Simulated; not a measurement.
All numbers below come from an electronic-structure code, DFT PBE, scalar-relativistic, plane waves, PAW. All cells share a 420 eV cutoff and Γ-centred k meshes spaced about 0.3 Å⁻¹ or finer (0.25 for metals, 2π included). No spin polarisation. Cell and atoms relax within the symmetry of the start, first on a coarse mesh.

One candidate of a structure search for CaCd2P2 was an ordering on the In2Te3 type (R-3m), with a guessed size:

```cif
data_structure
_symmetry_space_group_name_H-M 'R-3m:H'
_symmetry_Int_Tables_number 166
_cell_length_a 3.8602
_cell_length_b 3.8602
_cell_length_c 26.0711
_cell_angle_alpha 90.000
_cell_angle_beta 90.000
_cell_angle_gamma 120.000
_cell_volume 336.44
loop_
_atom_site_label
_atom_site_type_symbol
_atom_site_symmetry_multiplicity
_atom_site_Wyckoff_symbol
_atom_site_fract_x
_atom_site_fract_y
_atom_site_fract_z
_atom_site_occupancy
Ca1 Ca 3 a 0.00000 0.00000 0.00000 1
Cd1 Cd 6 c 0.00000 0.00000 0.21449 1
P1 P 6 c 0.33333 0.66667 0.26596 1
```

Task: Where does the relaxation end?

Result: It goes from R-3m at 22.4 Å³/atom to R-3m at 25.1 Å³/atom. Conventional cell: a = 4.260 Å, c = 23.943 Å. Around Ca lie 6 P at 3.03 Å and 6 Cd at 3.48 Å; around Cd lie 3 P at 2.55 Å and 3 Ca at 3.48 Å; around P lie 3 Cd at 2.55 Å and 3 Ca at 3.03 Å.

```xyz
5
Lattice="2.1298 1.2296 7.9808 -2.1298 1.2296 7.9808 0.0000 -2.4593 7.9808" Properties=species:S:1:pos:R:3 pbc="T T T"
Ca    0.0000    0.0000    0.0000
Cd    0.0000    0.0000    5.5242
Cd    0.0000    0.0000   18.4183
P     0.0000    0.0000   14.1967
P     0.0000    0.0000    9.7458
```

Task: Compare it with the best structure found for CaCd2P2 at this level.

Result: It lies 155 meV/atom above the lowest cell, into which a cell as deposited in COD also relaxes. Space group P-3m1 (No. 164), trigonal, a = 4.313 Å, c = 7.060 Å. Ca is surrounded by 6 P at 3.01 Å and 6 Cd at 3.56 Å; around Cd lie 3 P at 2.63 Å, 1 P at 2.82 Å, 3 Cd at 3.17 Å and 3 Ca at 3.56 Å; around P lie 3 Cd at 2.63 Å, 1 Cd at 2.82 Å and 3 Ca at 3.01 Å. Counting P atoms around Ca and Cd (those within 1.25 times the shortest such distance or 1.15 times the sum of covalent radii, 1.27 where that leaves under three), the guess's end has Ca 6, Cd 3 and the lowest cell has Ca 6, Cd 4. The lowest cell has 22.7 Å³/atom and a gap of 0.82 eV on its mesh, against a gap of 0.42 eV for the guess's end.

No dispersion correction is applied, so the spacing and binding between layers, chains or molecules are poorly described (R-3m), and this can change margins and order among such cells. Kohn–Sham gaps at this level usually fall short of measured ones. The guess's end is held by its symmetry and can be a saddle point. Forms with larger cells weren't tried and may lie lower. Some candidate types were left out of the draw beforehand, so a known form may be missing.

Run times: 4 of the runs behind this (PBE cell relaxation; inputs of 5 atoms) needed 12 s to 1.7 min of wall time each, on one thread of Intel Xeon 6975P-C (Granite Rapids). Launch command: `dft run input.yaml --threads 1 --pin off --max-ram 2560MiB --backend cpu --events-out ev --progress --plain --runs-dir out`. The hosts were shared, so the times are rough. The program was a development build.
